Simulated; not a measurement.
# MnCuO2 (P-1): equation of state

The task here is to estimate one member of a computed series from the others.

Computed with an electronic-structure code (DFT PBE, scalar-relativistic, plane waves, PAW, unless a step's input says otherwise).

**The structure to begin with**

Symmetry: P-1, No. 2, triclinic system. The conventional cell has a = 2.882 Å, b = 3.191 Å, c = 5.914 Å, α = 102.05°, β = 90.30°, γ = 116.51°. Around Mn (site symmetry -1) lie 4 O at 1.92 to 1.94 Å. Cu (site symmetry -1) is surrounded by 2 O at 1.84 Å. O (site symmetry 1) has 1 Cu at 1.84 Å and 2 Mn at 1.92 to 1.94 Å as nearest neighbours.

As a file:

```cif
data_structure
_symmetry_space_group_name_H-M 'P 1'
_symmetry_Int_Tables_number 1
_cell_length_a 3.2058
_cell_length_b 5.1668
_cell_length_c 6.1051
_cell_angle_alpha 70.679
_cell_angle_beta 83.995
_cell_angle_gamma 83.488
_cell_volume 94.57
loop_
_atom_site_label
_atom_site_type_symbol
_atom_site_fract_x
_atom_site_fract_y
_atom_site_fract_z
_atom_site_occupancy
Mn1 Mn 0.00000 0.00000 0.00000 1
Cu1 Cu 0.50000 0.00000 0.50000 1
O1 O 0.47586 0.88483 0.82041 1
O2 O 0.52414 0.11517 0.17959 1
Mn2 Mn 0.50000 0.50000 0.00000 1
Cu2 Cu 0.00000 0.50000 0.50000 1
O3 O 0.97586 0.38483 0.82041 1
O4 O 0.02414 0.61517 0.17959 1
```

This cell comes from an earlier session at PBE: 11.821 Å³/atom at -0.02 GPa, on a 8×6×4 mesh. The large moments point both ways and cancel.

Volume factors to run: 0.980, 1.020, 0.960, 1.040.

Set-up of the first run:

input.yaml reads:

```yaml
crystal:
  lattice:
    - [2.8404508189, -1.4392956836, 0.0111081447]
    - [2.8238541949, 4.2853619688, 0.0226481738]
    - [1.4177403009, 1.4384431216, 5.7179485706]
  atoms:
    - { symbol: Mn, position: [0.0, 0.0, 0.0], spin: 3.42 }
    - { symbol: Cu, position: [0.5, 0.0, 0.5], spin: -0.05 }
    - { symbol: O, position: [0.4758635867, -0.1151721328, 0.8204148782] }
    - { symbol: O, position: [0.5241364133, 0.1151721328, 0.1795851218] }
    - { symbol: Mn, position: [0.5, 0.5, 0.0], spin: -3.42 }
    - { symbol: Cu, position: [1.0, 0.5, 0.5], spin: 0.05 }
    - { symbol: O, position: [0.9758635853, 0.3848278682, 0.8204148764] }
    - { symbol: O, position: [1.0241364147, 0.6151721318, 0.1795851236] }
basis:
  ecutwfc: 420
  ecutrho_ratio: 4
kpoints:
  mp_grid: { grid: [8, 6, 4] }
hamiltonian:
  xc: pbe
scf:
  occupations: { method: gaussian, width: 0.05 }
output:
  forces: true
  stress: true
  eigenvalues: true
  populations: true
magnetization:
  spin_polarized: true
relax:
  f_tol: 0.01
  max_steps: 40
  cell: { stress_tol: 0.1, fix: [volume] }
```

The run is started by

```sh
$ dft run input.yaml --threads 4 --pin off --max-ram 10240MiB --backend cpu --events-out ev --progress --plain --runs-dir out
```

Steps of the session up to this table: At 0.980 of the relaxed volume; At 1.020 of the relaxed volume; Volume × 0.960; Scaling the volume by 1.040.

One table of the session follows, with a row left open; its other results are not shown here.

It belongs to the step «Energy and pressure against volume». 

| volume (Å³/atom) | energy (meV/atom) | pressure (GPa) | gap (eV) | moment of atom 1 (μB) |
| --- | --- | --- | --- | --- |
| 11.349 | 5.45 | 3.95 | 0.77 | 3.08 |
| 11.585 | 1.26 | 1.84 | 0.83 | 3.10 |
| 11.821 | 0.00 | -0.02 | 0.88 | 3.11 |
| 12.058 | ? | ? | ? | ? |
| 12.294 | 4.35 | -2.82 | 0.99 | 3.13 |

Estimate the missing values for volume (Å³/atom) = 12.058.

Worked estimate for «energy (meV/atom)». A straight line through the neighbours (11.821, 0.00) and (12.294, 4.35) gives 0.00 + (4.35 − 0.00) × (12.058 − 11.821) / (12.294 − 11.821) = 2.18; a parabola fitted to 3 rows on both sides gives 1.03.

The run gave: energy (meV/atom): 1.17; pressure (GPa): -1.60; gap (eV): 0.93; moment of atom 1 (μB): 3.12. In «energy (meV/atom)» the line misses by +1.01 and the parabola by -0.14.

Limits of these values: Warnings in the runs' records: anti translation declined, stability check not made.

Timing: 5 of the runs behind this (inputs of 8 atoms) took 1.8 to 2.1 min of wall time each (median 1.9 min), on 4 threads of Arm Neoverse V2. The hosts were shared, so the times are rough. The program was a development build.
